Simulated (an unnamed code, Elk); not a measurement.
**Deep levels in Bi$_{2}$Te$_{3}$**

```
Bi Te
1.0
     2.19300    1.26613   10.16567
    -2.19300    1.26613   10.16567
     0.00000   -2.53226   10.16567
Bi Te
2 3
Direct
  0.40000 0.40000 0.40000
  0.60000 0.60000 0.60000
  0.00000 0.00000 0.00000
  0.20950 0.20950 0.20950
  0.79050 0.79050 0.79050
```

Atom numbers follow the list: Bi1, Bi2, Te3, Te4, Te5.

The cell is COD entry 9011962, as deposited and not checked against the literature; nothing was relaxed.

These are results of Elk 11.2.3 with local patches, DFT, PBE, all-electron APW+lo, Dirac cores, scalar-relativistic bands, not measurements.

The runs use a Γ-centred 7×7×7 k mesh, Fermi–Dirac smearing of 0.0272 eV, R·Kmax = 8 on the mean sphere radius, lmax = 10, no spin polarisation; the unnamed code's LAPW agrees with Elk's plain run of this crystal within 0.15 eV in the gap (where the two part, Elk's levels and gaps are left out).

Levels are Kohn–Sham eigenvalues in eV below the valence-band top. Cores are solved by the Dirac equation on point nuclei, without Breit or QED terms; the bands are scalar-relativistic. These are initial-state values: measured binding energies are usually larger (except deep s levels of the heaviest atoms), while splittings and shifts carry over better.

Bi1 (sphere radius 2.78 bohr, 81.02 e inside): 1s 90519.2, 2s 16245.7, 2p1/2 15605.9, 2p3/2 13285.7, 3s 3918.1, 3p1/2 3629.5, 3p3/2 3110.0, 3d3/2 2638.5, 3d5/2 2528.4, 4s 896.29, 4p1/2 770.92, 4p3/2 642.89, 4d3/2 439.33, 4d5/2 415.44, 4f5/2 151.31, 4f7/2 145.82, 5s 153.46, 5p1/2 110.04, 5p3/2 85.40
Te3 (sphere radius 2.58 bohr, 49.90 e inside): 1s 31602.0, 2s 4840.3, 2p1/2 4534.6, 2p3/2 4260.1, 3s 959.21, 3p1/2 833.52, 3p3/2 782.36, 3d3/2 560.75, 3d5/2 550.05, 4s 159.14, 4p1/2 115.96, 4p3/2 106.25
Te4 (sphere radius 2.58 bohr, 49.85 e inside): 1s 31602.2, 2s 4840.5, 2p1/2 4534.7, 2p3/2 4260.2, 3s 959.38, 3p1/2 833.70, 3p3/2 782.53, 3d3/2 560.93, 3d5/2 550.23, 4s 159.31, 4p1/2 116.13, 4p3/2 106.42

**Question.** What are the spin–orbit splittings of the core shells of Te4?

**Answer.** 2p 274.5 eV, 3p 51.2 eV, 3d 10.7 eV, 4p 9.7 eV.

Shifts from these values (positive: deeper below the valence-band top) under changes of the run:

| change | Bi1 1s (eV) | Bi1 5p3/2 (eV) | Te3 1s (eV) | Te3 4p3/2 (eV) | Te4 1s (eV) | Te4 4p3/2 (eV) |
| --- | --- | --- | --- | --- | --- | --- |
| volume scaled by 0.96 | +0.05 | +0.07 | +0.12 | +0.14 | +0.11 | +0.12 |
| volume scaled by 0.99 | +0.01 | +0.02 | +0.03 | +0.03 | +0.03 | +0.03 |
| volume scaled by 1.02 | -0.02 | -0.03 | -0.06 | -0.06 | -0.05 | -0.06 |
| volume scaled by 1.06 | -0.06 | -0.09 | -0.16 | -0.18 | -0.14 | -0.16 |
| volume scaled by 0.94 | +0.09 | +0.11 | +0.19 | +0.21 | +0.17 | +0.19 |
| volume scaled by 0.98 | +0.03 | +0.03 | +0.06 | +0.07 | +0.05 | +0.06 |
| volume scaled by 1.01 | -0.01 | -0.02 | -0.03 | -0.03 | -0.02 | -0.03 |
| volume scaled by 1.04 | -0.04 | -0.06 | -0.11 | -0.12 | -0.10 | -0.11 |

Wall times with 5 atoms in the input: unnamed code, 98 s. They ran on 2 threads of various AMD EPYC and Arm Neoverse processors. The times give a sense of scale. The hosts were shared, so the times are rough. The unnamed code was a development build.
